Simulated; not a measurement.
## Si: distorted cells

All numbers below come from DFT PBEsol, scalar-relativistic, plane waves, PAW.

Plane waves to 420 eV, a k mesh through Γ of 18×18×18 on the computed 1-atom cell and Gaussian smearing (0.10 eV); no spin polarisation.

Reference cell:

```
CELL_PARAMETERS angstrom
-1.62691 1.62691 1.32033
1.62691 -1.62691 1.32033
1.62691 1.62691 -1.32033
ATOMIC_POSITIONS crystal
Si 0.00000 0.00000 0.00000
```

Each variant moves atoms of this cell by the vectors given, if any (Å), and then applies a symmetric strain (tensor components, Cartesian axes). The reference cell isn't relaxed at this level. Energies are per atom at zero smearing, counted from the lowest variant. Pressure is positive in compression.

1. strain (xx yy zz yz xz xy, %) 1.16 1.16 -1.84 0.00 0.00 0.00
2. strain (xx yy zz yz xz xy, %) 5.07 -0.26 6.42 0.24 0.00 0.00
3. strain (xx yy zz yz xz xy, %) 0.83 0.83 -8.17 0.00 0.00 0.00
4. strain (xx yy zz yz xz xy, %) -0.33 -0.33 -9.33 0.00 0.00 0.00
5. strain (xx yy zz yz xz xy, %) 2.11 2.11 -3.89 0.00 0.00 0.00

```
result  ΔE (meV/atom) P (GPa)
     A            0.0     0.54
     B            3.3     1.14
     C           51.1    10.72
     D           51.8    -7.97
     E           90.2    16.36
```

Task: Which variant gave which result?

Result: A is 1, B is 5, C is 3, D is 2, E is 4. The pressure falls as the cell grows: from the smallest volume to the largest the variants are 4, 3, 5, 1, 2.

This form isn't the element's structure at ambient conditions.

Cost: 5 timed runs behind this (PBEsol single point) took 5.7 to 28 s of wall time each (median 8 s), on one thread (processor not recorded). Launch command: `dft run input.yaml --threads 1 --pin off --max-ram 1331MiB --backend cpu --events-out ev --progress --plain --runs-dir out`. The program was a development build.
